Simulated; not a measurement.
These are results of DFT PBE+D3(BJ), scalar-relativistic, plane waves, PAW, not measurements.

Structure of TaSe₂:

```xyz
12
Lattice="3.4317 0.0000 0.0000 -1.7159 2.9720 0.0000 0.0000 0.0000 24.5562" Properties=species:S:1:pos:R:3 pbc="T T T"
Ta    0.0000    0.0000    6.1390
Ta    0.0000    0.0000   18.4171
Ta    0.0000    0.0000    0.0000
Ta    0.0000    0.0000   12.2781
Se    1.7159    0.9907    4.4664
Se    0.0000    1.9813   16.7445
Se    1.7159    0.9907    7.8117
Se    0.0000    1.9813   20.0898
Se    0.0000    1.9813    1.6729
Se    1.7159    0.9907   13.9509
Se    0.0000    1.9813   10.6052
Se    1.7159    0.9907   22.8833
```

Settings: cutoff 420 eV, Γ-centred mesh 12×12×2 on the computed 12-atom cell, Gaussian smearing of 0.10 eV; no spin polarisation.

Levels along Γ–M–K–Γ–A–L–H–A | L–M | H–K, in eV from the Fermi level, sorted by energy at each point. Points in fractions of the primitive reciprocal vectors: Γ (0.000 0.000 0.000), M (0.500 0.000 0.000), K (0.333 0.333 0.000), A (0.000 0.000 0.500), L (0.500 0.000 0.500), H (0.333 0.333 0.500).
```csv
point,"k (1/Å, with 2π)",band 85,band 86,band 87,band 88,band 89,band 90,band 91,band 92
Γ,0.000,-0.09,0.05,0.05,0.05,0.05,0.30,0.30,0.30
-,0.211,-1.03,-0.65,-0.64,-0.27,-0.05,0.32,0.54,0.79
-,0.423,-1.35,-1.21,-1.21,-0.63,-0.33,-0.06,0.18,0.21
-,0.634,-1.41,-1.28,-1.18,-1.03,-0.80,-0.50,-0.32,-0.31
-,0.846,-1.39,-1.19,-1.10,-1.09,-0.97,-0.77,-0.45,-0.43
M,1.057,-1.37,-1.21,-1.20,-1.03,-0.89,-0.87,-0.39,-0.36
-,1.179,-1.90,-1.43,-1.39,-1.28,-0.66,-0.40,-0.14,-0.12
-,1.301,-2.08,-2.04,-1.93,-1.48,-0.26,0.11,0.11,0.27
-,1.423,-2.60,-2.53,-1.94,-1.73,0.12,0.33,0.55,0.64
-,1.545,-2.85,-2.66,-2.00,-1.92,0.47,0.54,1.02,1.05
K,1.667,-2.93,-2.67,-2.02,-2.02,0.65,0.65,1.53,1.53
-,1.911,-2.69,-2.58,-1.82,-1.72,0.21,0.26,0.97,1.07
-,2.156,-2.12,-1.84,-1.33,-1.31,-0.14,-0.12,0.51,0.57
-,2.400,-1.65,-1.41,-1.10,-0.74,-0.07,-0.01,0.30,0.38
-,2.644,-1.00,-0.93,-0.89,-0.28,-0.02,0.43,0.63,0.69
Γ,2.888,-0.09,0.05,0.05,0.05,0.05,0.30,0.30,0.30
-,2.914,0.01,0.05,0.05,0.05,0.05,0.30,0.30,0.30
-,2.939,0.05,0.05,0.05,0.05,0.13,0.30,0.30,0.30
-,2.965,0.05,0.05,0.05,0.05,0.25,0.30,0.30,0.30
-,2.990,0.05,0.05,0.05,0.05,0.30,0.30,0.30,0.30
A,3.016,0.05,0.05,0.05,0.05,0.30,0.30,0.30,0.30
-,3.227,-0.80,-0.80,-0.64,-0.64,0.25,0.25,0.65,0.65
-,3.439,-1.21,-1.21,-0.98,-0.98,-0.16,-0.16,0.20,0.20
-,3.650,-1.36,-1.36,-1.22,-1.22,-0.60,-0.60,-0.31,-0.31
-,3.862,-1.47,-1.47,-1.02,-1.02,-0.86,-0.86,-0.44,-0.44
L,4.073,-1.46,-1.46,-0.95,-0.95,-0.95,-0.95,-0.37,-0.37
-,4.195,-1.61,-1.61,-1.39,-1.39,-0.51,-0.51,-0.13,-0.13
-,4.317,-2.07,-2.07,-1.69,-1.69,-0.11,-0.11,0.24,0.24
-,4.439,-2.57,-2.57,-1.83,-1.83,0.21,0.21,0.61,0.61
-,4.561,-2.73,-2.73,-1.96,-1.96,0.51,0.51,1.03,1.03
H,4.683,-2.77,-2.77,-2.02,-2.02,0.65,0.65,1.45,1.45
-,4.927,-2.62,-2.62,-1.77,-1.77,0.23,0.23,1.02,1.02
-,5.172,-1.95,-1.95,-1.32,-1.32,-0.13,-0.13,0.53,0.53
-,5.416,-1.55,-1.55,-0.90,-0.90,-0.03,-0.03,0.34,0.34
-,5.660,-0.97,-0.97,-0.71,-0.71,0.31,0.31,0.66,0.66
A,5.904,0.05,0.05,0.05,0.05,0.30,0.30,0.30,0.30
L,5.904,-1.46,-1.46,-0.95,-0.95,-0.95,-0.95,-0.37,-0.37
-,5.929,-1.48,-1.44,-0.98,-0.97,-0.93,-0.92,-0.38,-0.37
-,5.955,-1.46,-1.41,-1.02,-0.99,-0.92,-0.90,-0.38,-0.36
-,5.981,-1.39,-1.36,-1.08,-1.01,-0.90,-0.88,-0.38,-0.36
-,6.006,-1.38,-1.28,-1.14,-1.02,-0.90,-0.87,-0.39,-0.36
M,6.032,-1.37,-1.21,-1.20,-1.03,-0.89,-0.87,-0.39,-0.36
H,6.032,-2.77,-2.77,-2.02,-2.02,0.65,0.65,1.45,1.45
-,6.057,-2.81,-2.74,-2.02,-2.02,0.65,0.65,1.46,1.46
-,6.083,-2.85,-2.71,-2.02,-2.02,0.65,0.65,1.47,1.47
-,6.109,-2.89,-2.69,-2.02,-2.02,0.65,0.65,1.49,1.49
-,6.134,-2.92,-2.68,-2.02,-2.02,0.65,0.65,1.51,1.51
K,6.160,-2.93,-2.67,-2.02,-2.02,0.65,0.65,1.53,1.53
```

Spin-orbit coupling is left out, which matters for the bands of heavy elements.

Cost: 1 run of about 4.8 core-minutes, on Arm Neoverse V2 (shared hosts).